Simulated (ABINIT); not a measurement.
Crystal: TiNb.

```
Nb Ti
1.0
     1.64100   -2.31805    0.00000
     1.64100    2.31805    0.00000
     0.00000    0.00000    4.64595
Nb Ti
1 1
Cartesian
  0.0000 0.0000 0.0000
  1.6410 0.0000 2.3230
```

The cell comes from a database or a generator and needn't be the stable form of this composition.

```yaml
Program: ABINIT 10.8.3 (patched build)
Task: relaxation of cell and atoms
Functional: LDA
Potentials_or_basis: PseudoDojo NC SR LDA v0.4.1 standard
Cutoff: 1143 eV
k_mesh: 8 × 8 × 4
Occupations: fermi-dirac, width 0.05 eV
Spin: no spin polarisation
```

At the start: pressure -9.8 GPa; volume 17.67 Å³/atom.

Question: Where does the relaxation end?

Answer: Over 12 steps the energy falls by 38.8 meV/atom and the volume is 16.48 Å³/atom (-6.8 %); space group Cmmm (No. 65, to 0.05 Å).

Step by step:
```tsv
step	energy change (eV)	largest force (eV/Å)	pressure (GPa)	volume (Å³)
1	0.0000	0.0000	-9.83	35.35
2	-0.0521	0.0000	-5.90	34.29
3	-0.0773	0.0000	0.50	32.86
4	-0.0775	0.0000	-0.01	32.96
5	-0.0775	0.0000	-0.05	32.97
6	-0.0777	0.0000	-0.07	32.97
7	-0.0777	0.0000	-0.02	32.96
8	-0.0777	0.0000	0.00	32.96
9	-0.0777	0.0000	0.01	32.95
10	-0.0777	0.0000	0.01	32.95
11	-0.0777	0.0000	0.01	32.95
12	-0.0777	0.0000	0.00	32.95
```

Final structure:
```
CELL_PARAMETERS angstrom
1.61049 -2.26255 0.00000
1.61049 2.26255 0.00000
0.00000 0.00000 4.52197
ATOMIC_POSITIONS crystal
Nb 0.00000 0.00000 0.00000
Ti 0.50000 0.50000 0.50000
```

The LDA cell relaxation behind this (2 atoms in its input) took 6.5 min (wall time) on 4 MPI ranks of Arm Neoverse V2. Command: `mpirun --bind-to none -np 4 abinit run.abi > log 2>&1`. The host was shared with other jobs.
